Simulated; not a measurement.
All numbers below come from DFT PBE, scalar-relativistic, plane waves, PAW. All cells share a 420 eV cutoff and Γ-centred k meshes spaced at most about 0.3 Å⁻¹ (about 0.25 or finer for metals, 2π included). No spin polarisation.

These are static total energies at zero pressure.

Two relaxed structures of AlNi:

A.

```xyz
2
Lattice="2.8930 0.0000 0.0000 0.0000 2.8930 0.0000 0.0000 0.0000 2.8930" Properties=species:S:1:pos:R:3 pbc="T T T"
Al    0.0000    0.0000    0.0000
Ni    1.4465    1.4465    1.4465
```

B.

```xyz
4
Lattice="2.7357 0.0000 0.0000 -1.3678 2.3691 0.0000 0.0000 0.0000 7.7658" Properties=species:S:1:pos:R:3 pbc="T T T"
Al    0.0000    0.0000    0.0000
Al    0.0000    0.0000    3.8829
Ni    0.0000    1.5794    1.9414
Ni    1.3678    0.7897    5.8243
```

Question: Which would you expect to be lower, and how large is the difference?

Answer: A is lower, by 228 meV/atom. A has the caesium chloride type, space group Pm-3m (No. 221), 12.1 Å³/atom and no gap on its mesh; B has Al and Ni ordered on dhcp sites, space group P6_3/mmc (No. 194), 12.6 Å³/atom and no gap. Counting all near atoms (those within 1.25 times the shortest distance at each site; a plus sign parts nearer from farther groups), A has Al 8+6, Ni 8+6 and B has Al 12, Ni 12. The denser one is the lower, and pressure would at first widen the difference. In A, Al is surrounded by 8 Ni at 2.51 Å and 6 Al at 2.89 Å; Ni is surrounded by 8 Al at 2.51 Å and 6 Ni at 2.89 Å. In B, Al has 6 Ni at 2.50 Å and 6 Al at 2.74 Å; around Ni lie 6 Al at 2.50 Å and 6 Ni at 2.74 Å. Origin: A, reached from a cell as deposited in COD, among other starts; B, invented.

A magnetic state wasn't ruled out in cells without spin, among them Pm-3m, P6_3/mmc. Cells relaxed within their symmetry can be saddle points.

The preference for the caesium chloride type agrees with the well-known stability of B2 NiAl, and 228 meV/atom is a large margin for two ordered metallic arrangements of the same composition. The main reason is probably chemical order rather than packing. Each atom in A has 8 unlike neighbours at 2.51 Å, whereas in B it has only 6 at almost the same distance, so A gains more from Ni d–Al sp hybridisation and from charge transfer between unlike atoms. B fills its shell of 12 with like neighbours at 2.74 Å, closer than the like pairs in A. For Al this is shorter than the contact in the elemental metal, which suggests a repulsive cost, and it helps explain why a close-packed topology ends up less dense than a bcc-derived one. The difference therefore shouldn't be read as the price of close packing itself: B separates Al and Ni into alternate layers, and a close-packed order with more unlike contacts, such as the L1₀ type, could lie nearer to A.
